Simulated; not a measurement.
## Calculated 45Sc NMR of the central transition for CsSc3F10

Cell: a computed structure from the Materials Project (it need not be an observed phase).

Space group Pmma (No. 51); a = 8.1268, b = 7.5930, c = 6.8306 Å.

```
site  Wyckoff  site symmetry       x       y       z
  Cs       2f            mm2  0.7500  0.5000  0.5006
 Sc3       2c          .2/m.  0.5000  0.0000  0.5000
 Sc5       4g            .2.  0.5000  0.7301  0.0000
  F9       4j            .m.  0.4987  0.5000  0.8281
 F13       2a          .2/m.  0.5000  0.0000  0.0000
 F15       8l              1  0.0068  0.1958  0.7001
 F19       4k            m..  0.7500  0.2765  0.9923
 F23       2e            mm2  0.7500  0.0000  0.5113
```

One atom of each set is listed.

Level of theory: DFT, PBE, plane waves and PAW, scalar-relativistic, 420 eV cutoff, Γ-centred 3×3×4 k-points, Fermi–Dirac smearing 0.02 eV.

45Sc has I = 7/2 and Q = -220.0 mb (Pyykkö 2018); at 11.7 T its Larmor frequency is ν₀ = 121.2 MHz. Only the quadrupole interaction is simulated: positions count from each site's isotropic chemical shift, and J coupling is left out, as are shift anisotropy and dipolar coupling, which fast spinning averages.

Problem. What does the 45Sc spectrum (fast magic-angle spinning) show for each site?

Solution. 

```json
{"site": "Sc3", "first shell": "6 F at 2.02–2.03 Å", "C_Q (MHz)": "7.26", "η": "0.56", "P_Q (MHz)": "7.64", "δ_QIS (ppm)": "-10.1", "breadth (kHz)": "2.85"}
{"site": "Sc5", "first shell": "7 F at 2.03–2.13 Å", "C_Q (MHz)": "8.32", "η": "0.50", "P_Q (MHz)": "8.67", "δ_QIS (ppm)": "-13.0", "breadth (kHz)": "3.67"}
```

δ_QIS = −(ν_Q²/30ν₀²)[I(I+1) − 3/4](1 + η²/3) × 10⁶ ppm with ν_Q = 3|C_Q|/[2I(2I−1)]; it falls as 1/B₀² in ppm, and the breadth as 1/B₀ in kHz.

The run behind this (28 atoms in its input) needed 50 s of wall time on one thread of Intel Xeon Platinum 8488C (Sapphire Rapids). Launch command: `dft run input.yaml --threads 1 --pin off --max-ram 2560MiB --backend cpu --events-out ev --progress --plain --runs-dir out`. The host was shared, so the time is rough. The program was a development build.
